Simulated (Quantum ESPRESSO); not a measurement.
## CuO under changes of volume

One of the cells (10.729 Å³/atom); the others are scaled copies at fixed shape and fractional positions:

```
Cu O
1.0
     2.87950    0.00000    0.00000
     0.03907    2.87928    0.00000
     0.01750    0.01724    5.17634
Cu O
2 2
Direct
  0.00000 0.50000 0.00000
  0.50000 0.00000 0.50000
  0.99842 0.00167 0.74989
  0.00158 0.99833 0.25011
```

The cell comes from a database or a generator and needn't be the stable form of this composition.

* Program: Quantum ESPRESSO 7.5
* Functional: PBE
* Potentials or basis: SSSP 1.3 efficiency PBE
* Cutoff: 748 eV
* Density cutoff: 5987 eV
* k mesh: 9 × 9 × 5
* Occupations: fermi-dirac, width 0.05 eV
* Spin: no spin polarisation

| volume (Å³/atom) | energy over the lowest point (meV/atom) | pressure (GPa) | largest force (eV/Å) |
| --- | --- | --- | --- |
| 10.085 | 56.07 | 18.5 | 0.012 |
| 10.300 | 33.96 | 13.7 | 0.012 |
| 10.515 | 17.88 | 9.4 | 0.011 |
| 10.729 | 7.23 | 5.6 | 0.012 |
| 10.944 | ? | ? | ? |
| 11.158 | 0.00 | -0.8 | 0.013 |
| 11.373 | 2.46 | -3.6 | 0.013 |

Q: What does the run at 10.944 Å³/atom give?

A: Energy over the lowest point 1.44 meV/atom; pressure 2.2 GPa; largest force 0.012 eV/Å.

Worked out: A Birch-Murnaghan fit of order 3 (a polynomial in V^(-2/3)) to the other rows has its minimum at 11.13 Å³/atom with B0 = V·E''(V) = 154 GPa and B' = 4.5 at fixed shape and positions, which overstates the stiffness. It gives 1.43 meV/atom at 10.944 Å³/atom, against the run's 1.44, and -dE/dV = 2.6 GPa, against 2.2.

Energies are extrapolated to zero smearing.

Caveats: the run has no spin polarisation.

Time and hardware: 7 timed runs behind this (PBE single point; inputs of 4 atoms) needed 4.2 to 6.4 min of wall time each (median 5.2 min), on 2 threads of Arm Neoverse V1. Launch command: `OMP_NUM_THREADS=2 pw.x -in pw.in > pw.out`. The hosts were shared, so the times are rough.
